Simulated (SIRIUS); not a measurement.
**LiO in SIRIUS: the effect of rattle**

The system is LiO.

```
O Li
1.0
     2.67161    0.00000    0.00000
     0.00000    2.67161    0.00000
     0.00000    0.00000    2.13188
O Li
1 1
Cartesian
  1.3276 1.3285 1.0528
  0.0029 0.0064 -0.0012
```

The cell comes from a database or a generator and needn't be the stable form of this composition.

The cell isn't the ideal one: atoms moved at random.

Alike in all runs:

```yaml
Program: SIRIUS 7.12.0
Task: single point
Functional: PBE
Potentials_or_basis: all-electron FP-LAPW
Cutoff: 283 eV
Basis: apw+lo standard
k_mesh: 10 × 10 × 12
Occupations: fermi-dirac, width 0.05 eV
Spin: no spin polarisation
```

Task: One run gave: largest force 0.03 eV/Å. Which rattle did it use?
A. 0.05
B. 0.1
C. 0.02
D. 0.15

Result: C.

```csv
rattle,largest force (eV/Å)
0.02,0.03
0.05,0.13
0.1,0.32
0.15,0.42
```

Caveats: an odd number of electrons without spin polarisation forces a metal; a magnetic or distorted state may lie lower.

Time and hardware: 4 timed runs behind this (PBE single point; inputs of 2 atoms) took 4.1 to 4.2 min of wall time each, on one thread of Arm Neoverse V2. The hosts were shared with other jobs, which can slow a run.
